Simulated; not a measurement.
Wanted: the native input for a run.

```
Task                : relaxation of cell and atoms
Functional          : BLYP
Potentials or basis : built-in PAW
Cutoff              : 420 eV (not typed: the program's choice for these potentials)
k mesh              : 8 × 8 × 4
Occupations         : fermi-dirac, width 0.05 eV
Spin                : collinear spin, ferromagnetic start
Starting moments    : [4.0, 4.0, 0.0, 0.0, 0.0] μB
```

Crystal: CaMn2P2.

```
CELL_PARAMETERS angstrom
3.79455 0.00000 0.00000
-1.89728 3.28618 0.00000
0.00000 0.00000 6.78174
ATOMIC_POSITIONS crystal
Mn 0.66667 0.33333 0.38335
Mn 0.33333 0.66667 0.61665
Ca 0.00000 0.00000 0.00000
P 0.33333 0.66667 0.28199
P 0.66667 0.33333 0.71801
```

The cell is a database's computed one.

The input as run:

input.yaml

```yaml
crystal:
  lattice:
    - [3.7945547274, 0.0, 0.0]
    - [-1.8972773637, 3.28618079, 0.0]
    - [0.0, 0.0, 6.781744]
  atoms:
    - { symbol: Mn, position: [0.6666666667, 0.3333333333, 0.38335], spin: 4.0 }
    - { symbol: Mn, position: [0.3333333333, 0.6666666667, 0.61665], spin: 4.0 }
    - { symbol: Ca, position: [0.0, 0.0, 0.0] }
    - { symbol: P, position: [0.3333333333, 0.6666666667, 0.281995] }
    - { symbol: P, position: [0.6666666667, 0.3333333333, 0.718005] }
hamiltonian:
  xc: blyp
  pseudopotentials: { kind: paw }
magnetization:
  spin_polarized: true
kpoints:
  mp_grid: { grid: [8, 8, 4] }
scf:
  occupations: { method: fermi_dirac, width: 0.05 }
output:
  forces: true
  stress: true
relax:
  f_tol: 0.01
  max_steps: 40
  cell: { stress_tol: 0.05 }
```

Potentials or basis: built-in PAW.

Launch:

```bash
$ dft run input.yaml --threads 2 --pin off --max-ram 5632MiB --backend cpu --events-out ev --progress --plain --runs-dir out
```

Results of the run:

The relaxed volume is 17.76 Å³/atom and the relaxed cell is a = 3.868 Å, b = 3.868 Å, c = 6.855 Å, α = 90.00°, β = 90.00°, γ = 120.00°. The space group after relaxing (to 0.05 Å) is P-3m1 (No. 164). The energy gained by relaxing is 10.9 meV/atom, the ionic steps are 7 and the pressure after relaxing is 0.0 GPa. The net moment is 4.27 μB per cell. The absolute moment is 4.79 μB per cell and the site moments are Mn +2.04; Ca +0.01; P -0.08 μB.

Caveat: the plane-wave basis is chosen anew once the cell has moved, so the energies of steps on either side of that aren't comparable; only a ferromagnetic start was run, and an antiferromagnetic order may lie lower in energy; the PAW data sets come from PBE, with cores solved anew for the run's functional, which leaves a small shift of forces and pressure.

Wall time 97 s on 2 threads of Intel(R) Xeon(R) Processor @ 2.50GHz (Skylake/Cascade Lake), on a shared host, peak memory 0.54 GiB.
